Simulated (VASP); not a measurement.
# WN2 (P-6m2) in VASP: further runs

The runs below take WN2 through single point, with PBE.

Program: VASP 6.6.1. These are calculated values, not measurements. Logs are shortened: lines on timing, memory, paths and dates and some standing lists are left out, and cuts for length are marked.

**1. The cell of the first run**

The structure is hexagonal, space group P-6m2 (No. 187). Conventional cell: a = 2.986 Å, b = 2.986 Å, c = 3.994 Å, α = 90.00°, β = 90.00°, γ = 120.00°. W (site symmetry -6m2) is surrounded by 6 N at 2.16 Å. N (site symmetry 3m) has 1 N at 1.38 Å as nearest neighbours.

The cell comes from a database or a generator and needn't be the stable form of this composition.

**2. Single point, PBE**

INCAR

```
PREC = Accurate ; ENCUT = 520
EDIFF = 1E-6 ; ISMEAR = 0
SIGMA = 0.05 ; LREAL = False
LASPH = True ; NELM = 100
ALGO = Normal ; ISIF = 2
LWAVE = False ; LCHARG = True
GGA = PE ; LELF = True
LVHAR = True ; NBANDS = 19
```

KPOINTS

```
Automatic mesh
0
Gamma
  12 12 8
```

POSCAR

```
WN2
1.0
    2.9864289650      0.0000000000      0.0000000000
   -1.4932144825      2.5863233503      0.0000000000
    0.0000000000      0.0000000000      3.9943701980
W N
1 2
Direct
    0.6666666667      0.3333333333      0.5000000000
    1.0000000000      0.0000000000      0.8269935021
    1.0000000000      0.0000000000      0.1730064979
```

Potentials or basis: VASP PAW PBE potentials, release 64 (W_sv, N).

Run with:

```
$ cat potpaw_PBE.64/W_sv/POTCAR potpaw_PBE.64/N/POTCAR > POTCAR
$ mpirun -np 1 vasp_std > vasp.out
```

OUTCAR:

```text
PREC = Accurate
   ENCUT = 520
   EDIFF = 1E-6
   ISMEAR = 0
   LREAL = False
   LASPH = True
   NELM = 100
   ISIF = 2
   GGA = PE

 ion  position               nearest neighbor table
   1  0.667  0.333  0.500-   2 2.16   3 2.16   2 2.16   3 2.16   2 2.16   3 2.16
   2  0.000  0.000  0.827-   3 1.38   1 2.16   1 2.16   1 2.16
   3  0.000  0.000  0.173-   2 1.38   1 2.16   1 2.16   1 2.16

  LATTYP: Found a hexagonal cell.
 ALAT       =     2.9864289650
 C/A-ratio  =     1.3375071849

  Lattice vectors:

 A1 = (   2.9864289650,   0.0000000000,   0.0000000000)
 A2 = (  -1.4932144825,   2.5863233503,   0.0000000000)
 A3 = (   0.0000000000,   0.0000000000,   3.9943701980)

Analysis of symmetry for initial positions (statically):
=====================================================================
 Subroutine PRICEL returns:
 Original cell was already a primitive cell.

 Routine SETGRP: Setting up the symmetry group for a
 hexagonal supercell.

 Subroutine GETGRP returns: Found 12 space group operations
 (whereof 12 operations were pure point group operations)
 out of a pool of 24 trial point group operations.

The static configuration has the point symmetry D_3h.

Analysis of symmetry for dynamics (positions and initial velocities):
=====================================================================
 Subroutine PRICEL returns:
 Original cell was already a primitive cell.

 Routine SETGRP: Setting up the symmetry group for a
 hexagonal supercell.

 Subroutine GETGRP returns: Found 12 space group operations
 (whereof 12 operations were pure point group operations)
 out of a pool of 24 trial point group operations.

The dynamic configuration has the point symmetry D_3h.

 Subroutine INISYM returns: Found 12 space group operations
 (whereof 12 operations are pure point group operations),
 and found     1 'primitive' translations

----------------------------------------------------------------------------------------

                                     Primitive cell

  volume of cell :      30.8520

  direct lattice vectors                    reciprocal lattice vectors
     2.986428965  0.000000000  0.000000000     0.334848078  0.193324628  0.000000000
    -1.493214482  2.586323350  0.000000000     0.000000000  0.386649256  0.000000000
     0.000000000  0.000000000  3.994370198     0.000000000  0.000000000  0.250352359

  length of vectors
     2.986428965  2.986428965  3.994370198     0.386649256  0.386649256  0.250352359

  position of ions in fractional coordinates (direct lattice)
     0.666666667  0.333333333  0.500000000
     0.000000000  0.000000000  0.826993502
     0.000000000  0.000000000  0.173006498

  ion indices of the primitive-cell ions
   primitive index   ion index
                 1           1
                 2           2
                 3           3

----------------------------------------------------------------------------------------

 KPOINTS: Automatic mesh

Automatic generation of k-mesh.
 Grid dimensions read from file:
 generate k-points for:   12   12    8

 Generating k-lattice:

  Cartesian coordinates                     Fractional coordinates (reciprocal lattice)
     0.027904007  0.016110386  0.000000000     0.083333333 -0.000000000  0.000000000
     0.000000000  0.032220771  0.000000000     0.000000000  0.083333333  0.000000000
     0.000000000  0.000000000  0.031294045     0.000000000  0.000000000  0.125000000

  Length of vectors
     0.032220771  0.032220771  0.031294045

  Shift w.r.t. Gamma in fractional coordinates (k-lattice)
     0.000000000  0.000000000  0.000000000

 Subroutine IBZKPT returns following result:
 ===========================================

 Found     95 irreducible k-points:

 Following reciprocal coordinates:
            Coordinates               Weight
  0.000000  0.000000  0.000000      1.000000
  0.083333  0.000000  0.000000      6.000000
  0.166667  0.000000  0.000000      6.000000
  0.250000  0.000000  0.000000      6.000000
  0.333333  0.000000  0.000000      6.000000
  0.416667  0.000000  0.000000      6.000000
[... 16 lines left out ...]
  0.250000  0.000000  0.125000     12.000000
  0.333333  0.000000  0.125000     12.000000
 [... further k-points ...]
   k-points           NKPTS =     95   k-points in BZ     NKDIM =     95   number of bands    NBANDS=     19
   number of dos      NEDOS =    301   number of ions     NIONS =      3
   total plane-waves  NPLWV =  17280
   dimension x,y,z NGX =    24 NGY =   24 NGZ =   30
   dimension x,y,z NGXF=    48 NGYF=   48 NGZF=   60
   ions per type =               1   2
   NGX,Y,Z   is equivalent  to a cutoff of  13.36, 13.36, 12.49 a.u.
   NGXF,Y,Z  is equivalent  to a cutoff of  26.72, 26.72, 24.97 a.u.
 SYSTEM =  unknown system
   PREC   = accura    normal or accurate (medium, high low for compatibility)
   ISTART =      0    job   : 0-new  1-cont  2-samecut
   ICHARG =      2    charge: 1-file 2-atom 10-const
   ISPIN  =      1    spin polarized calculation?
   LNONCOLLINEAR =      F non collinear calculations
   LSORBIT =      F    spin-orbit coupling
   LASPH  =      T    aspherical Exc in radial PAW
   ENCUT  =  520.0 eV  38.22 Ry    6.18 a.u.   5.55  5.55  7.43*2*pi/ulx,y,z
   NELM   =    100;   NELMIN=  2; NELMDL= -5     # of ELM steps
   EDIFF  = 0.1E-05   stopping-criterion for ELM
   LREAL  =      F    real-space projection
   EDIFFG = 0.1E-04   stopping-criterion for IOM
   NSW    =      0    number of steps for IOM
   IBRION =     -1    ionic relax: 0-MD 1-quasi-New 2-CG
   NFREE  =      0    steps in history (QN), initial steepest desc. (CG)
   ISIF   =      2    stress and relaxation
   ISYM   =      2    0-nonsym 1-usesym 2-fastsym
   POTIM  = 0.5000    time-step for ionic-motion
   TEBEG  =    0.0;   TEEND  =   0.0 temperature during run
   PSTRESS=    0.0 pullay stress
   NELECT =      24.0000    total number of electrons
   NUPDOWN=      -1.0000    fix difference up-down
   EMIN   =  10.00;   EMAX   =-10.00  energy-range for DOS
   EFERMI =   0.00;   METHOD = LEGACY
   ISMEAR =     0;   SIGMA  =   0.05  broadening in eV -4-tet -1-fermi 0-gaus
   EFERMI_NEDOS =   21; number of points for ismear=-14 and -15
   IALGO  =     38    algorithm
   IMIX   =      4    mixing-type and parameters
     AMIX     =   0.40;   BMIX     =  1.00
     AMIX_MAG =   1.60;   BMIX_MAG =  1.00
  volume/ion in A,a.u.               =      10.28        69.40
  Fermi-wavevector in a.u.,A,eV,Ry     =   1.505627  2.845223 30.843230  2.266913
  Thomas-Fermi vector in A             =   2.616451
   LORBIT       =      0    0 simple, 1 ext, 2 COOP (PROOUT), +10 PAW based schemes
   GGA     = PE    functional components
   LHFCALC =     F    Hartree Fock is set to
   AEXX    =    0.0000 exact exchange contribution
   IVDW    =     0    specifies the selected vdW correction
   LEPSILON=     F    determine dielectric tensor
   LRPA    =     F    only Hartree local field effects (RPA)
 non-spin polarized calculation
 Gauss-broadening in eV      SIGMA  =   0.05
  energy-cutoff  :      520.00
  volume of cell :       30.85
 maximum number of plane-waves:       867
 NGX is ok and might be reduce to    24
   NGX = 11   NGY = 11   NGZ = 15

 number of electron      24.0000002 magnetization

 Free energy of the ion-electron system (eV)
  ---------------------------------------------------
  ext. energy  EPLUGINS =         0.00000000
  ---------------------------------------------------
  free energy    TOTEN  =       -30.27380426 eV

  energy without entropy =      -30.27380426  energy(sigma->0) =      -30.27380426

 E-fermi :   9.5055     XC(G=0): -12.6590

 val. band max:        9.2207489202   @ k =   0.3333   0.3333   0.5000
 cond. band min:       9.9233324172   @ k =   0.0000   0.0000   0.0000
 fundamental gap:      0.7025834971
 Fermi energy:         9.5054949498

 k-point     1 :       0.0000    0.0000    0.0000
  band No.  band energies     occupation
      1     -65.8795      2.00000
      2     -29.9849      2.00000
      3     -29.8655      2.00000
      4     -29.8655      2.00000
      5     -11.5359      2.00000
      6      -2.6809      2.00000
[... 11 lines left out ...]
     18      18.4618      0.00000
     19      22.5530      0.00000

 k-point     2 :       0.0833    0.0000    0.0000
  band No.  band energies     occupation
      1     -65.8767      2.00000
      2     -29.9772      2.00000
      3     -29.9096      2.00000
      4     -29.8753      2.00000
      5     -11.4656      2.00000
      6      -2.7375      2.00000
[... 11 lines left out ...]
     18      18.5385      0.00000
     19      22.0561      0.00000

 k-point     3 :       0.1667    0.0000    0.0000
  band No.  band energies     occupation
      1     -65.8693      2.00000
      2     -30.0286      2.00000
      3     -29.9563      2.00000
      4     -29.9021      2.00000
      5     -11.2723      2.00000
      6      -2.8885      2.00000
[... 11 lines left out ...]
     18      18.7299      0.00000
     19      20.9804      0.00000

 k-point     4 :       0.2500    0.0000    0.0000
  band No.  band energies     occupation
      1     -65.8591      2.00000
      2     -30.1877      2.00000
      3     -29.9384      2.00000
      4     -29.9275      2.00000
      5     -11.0033      2.00000
      6      -3.0871      2.00000
[... 407 lines left out ...]
     18      18.5559      0.00000
     19      20.7090      0.00000

 k-point    23 :       0.2500    0.0000    0.1250
  band No.  band energies     occupation
      1     -65.8591      2.00000
      2     -30.1872      2.00000
      3     -29.9382      2.00000
      4     -29.9306      2.00000
      5     -10.9565      2.00000
      6      -3.5519      2.00000
[... 11 lines left out ...]
     18      18.9267      0.00000
     19      20.4279      0.00000

 k-point    24 :       0.3333    0.0000    0.1250
  band No.  band energies     occupation
      1     -65.8490      2.00000
      2     -30.3423      2.00000
      3     -29.9742      2.00000
      4     -29.9012      2.00000
      5     -10.7039      2.00000
      6      -3.5697      2.00000
[... 11 lines left out ...]
     18      19.1949      0.00000
     19      20.1635      0.00000

 [... further k-points ...]

------------------------ aborting loop because EDIFF is reached ----------------------------------------

  FORCE on cell =-STRESS in cart. coord.  units (eV):
  Direction    XX          YY          ZZ          XY          YZ          ZX
  --------------------------------------------------------------------------------------
  -------------------------------------------------------------------------------------
  Total       -3.7240382     -3.7240382     -3.4086649      0.0000000      0.0000000      0.0000000
  in kB     -193.3932812   -193.3932812   -177.0156099      0.0000000      0.0000000      0.0000000
  external PRESSURE =    -187.9340575 kB  Pullay stress =       0.0000000 kB

 VOLUME and BASIS-vectors are now :
 -----------------------------------------------------------------------------
  energy-cutoff  :      520.00
  volume of cell :       30.85
      direct lattice vectors                 reciprocal lattice vectors
     2.986428965  0.000000000  0.000000000     0.334848078  0.193324628  0.000000000
    -1.493214482  2.586323350  0.000000000     0.000000000  0.386649256  0.000000000
     0.000000000  0.000000000  3.994370198     0.000000000  0.000000000  0.250352359

 POSITION                                       TOTAL-FORCE (eV/Angst)
 -----------------------------------------------------------------------------------
      1.49321      0.86211      1.99719        -0.000000     -0.000000      0.000000
      0.00000      0.00000      3.30332         0.000000      0.000000     -1.999061
      0.00000      0.00000      0.69105         0.000000     -0.000000      1.999061
 -----------------------------------------------------------------------------------
    total drift:                               -0.000000      0.000000      0.000000

  FREE ENERGIE OF THE ION-ELECTRON SYSTEM (eV)
  ---------------------------------------------------
  free  energy   TOTEN  =       -30.2738042633 eV

  energy  without entropy=      -30.2738042633  energy(sigma->0) =      -30.27380426
```

Run time: 28 s. Hardware: 1 thread of AMD EPYC 9R14 (Zen 4), shared host; peak memory 0.15 GiB.

Results:

* Free energy: -30.2738 eV
* Pressure: -18.8 GPa
* Largest force: 1.999 eV/Å
* Band gap on the k mesh: 0.70 eV, indirect (least direct gap 1.34 eV)

Forces in eV/Å, atoms in the order of the input:
```
W    0.000  0.000  0.000
N    0.000  0.000 -1.999
N    0.000  0.000  1.999
```

Stress tensor (GPa, compression positive):
```
-19.34   0.00   0.00
  0.00 -19.34   0.00
  0.00   0.00 -17.70
```

Caveat: so large a pressure means that the cell lies far from this level's equilibrium, or that cutoff or potentials fall short; spin-orbit coupling is left out, which moves the levels of the heavy elements; forces of over 1 eV/Å show positions far from the minimum, so gaps and moduli don't describe the material at rest. A k mesh can miss the band edges.

**3. Single point, PBE**

INCAR

```
SYSTEM = WN2
PREC     = Accurate       ! precision mode
ENCUT    = 520            ! plane-wave cutoff, eV
EDIFF    = 1E-7           ! SCF threshold, eV
ISMEAR   = 0              ! smearing method
SIGMA    = 0.05           ! smearing width, eV
LREAL    = .False.        ! projectors in reciprocal space
LASPH    = .True.         ! aspherical terms in the spheres
NELM     = 100            ! most SCF steps
ALGO     = Fast           ! electronic algorithm
ISIF     = 2              ! what is computed and relaxed
LWAVE    = .False.        ! write WAVECAR
LCHARG   = .False.        ! write CHGCAR
GGA      = PE             ! functional
NBANDS   = 19             ! bands
```

KPOINTS

```
regular mesh
0
Gamma
  12 12 8
  0 0 0
```

POSCAR

```
WN2
1.0
    2.9408214836      0.0000000000      0.0000000000
   -1.4704107418      2.5468261128      0.0000000000
    0.0000000000      0.0000000000      3.9333698640
W N
1 2
Direct
    0.6666666667      0.3333333333      0.5000000000
    1.0000000000      0.0000000000      0.7745469897
    1.0000000000      0.0000000000      0.2254530103
```

Potentials or basis: VASP PAW PBE potentials, release 64 (W_sv, N).

Run with:

```
$ cat potpaw_PBE.64/W_sv/POTCAR potpaw_PBE.64/N/POTCAR > POTCAR
$ mpirun -np 1 vasp_std > vasp.out
```

It took 40 s on 1 thread of AMD EPYC 9R14 (Zen 4), shared host; peak memory 0.15 GiB.

Results (log left out):

| Property | Result |
| --- | --- |
| Free energy | -29.4531 eV |
| Pressure | 25.0 GPa |
| Largest force | 4.790 eV/Å |
| Band gap on the k mesh | none (metal or under the smearing width) |

Forces on the atoms (eV/Å):
```
W    0.000  0.000  0.000
N    0.000  0.000  4.790
N    0.000  0.000 -4.790
```

Stress tensor (GPa, compression positive):
```
23.81  0.00  0.00
 0.00 23.81  0.00
 0.00  0.00 27.51
```

Levels at points of the mesh, in eV from the Fermi level:
```tsv
k point	band 10	band 11	band 12	band 13	band 14	band 15
(0.00, 0.00, 0.00)	-3.09	-3.09	1.00	3.45	3.68	3.68
(0.50, 0.00, 0.00)	-3.92	-3.68	-1.41	3.00	3.44	3.91
(0.00, 0.00, 0.50)	-4.25	-4.04	-3.43	3.36	3.36	4.07
(0.50, 0.00, 0.50)	-3.97	-2.40	-2.33	1.97	3.22	3.83
```

Caveat: so large a pressure means that the cell lies far from this level's equilibrium, or that cutoff or potentials fall short; forces of over 1 eV/Å show positions far from the minimum, so gaps and moduli don't describe the material at rest.
